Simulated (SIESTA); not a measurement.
TiS2:

```xyz
3
Lattice="3.4120 0.0000 0.0000 -1.7060 2.9549 0.0000 0.0000 0.0000 5.6950" Properties=species:S:1:pos:R:3 pbc="T T T"
Ti    0.0000    0.0000    0.0000
S     1.7060    0.9850    4.2713
S     0.0000    1.9699    1.4238
```

Base run:

```yaml
Program: SIESTA 5.4.2
Functional: PBE
Potentials_or_basis: PseudoDojo 0.4 standard (PBE files)
Basis: TZP (energy shift 0.01 Ry)
Grid_cutoff: 800 Ry
Energy_shift: 0.01 Ry
k_mesh: 9 × 9 × 5
Occupations: fermi-dirac, width 0.05 eV
Spin: no spin polarisation
```

Its results: band gap on the k mesh none (metal or under the smearing width); pressure -1.2 GPa; largest force 0.113 eV/Å.

Task: The run is repeated on the same cell with these changes: basis from TZP (energy shift 0.01 Ry) to DZ (energy shift 0.003 Ry; two zetas on semicore shells); energy shift from 0.01 Ry to 0.003 Ry. What comes out?

Result: Band gap on the k mesh none (metal or under the smearing width); pressure 2.4 GPa; largest force 0.306 eV/Å.

Caveats: the basis of atomic orbitals isn't converged, which shifts pressures, moduli and gaps; semicore shells carry a single zeta, which can move pressures by several GPa and volumes by a few percent (some runs); the basis has no polarisation orbitals (some runs).

Of two timed runs behind this (PBE band structure; inputs of 3 atoms), the shorter needed 24 s of wall time and the longer 41 s, on one thread of Intel Xeon 6975P-C (Granite Rapids) or Intel Xeon Platinum 8488C (Sapphire Rapids). Launch command of the longer: `siesta < TiS2.fdf > TiS2.out 2>&1`. The hosts were shared with other jobs.
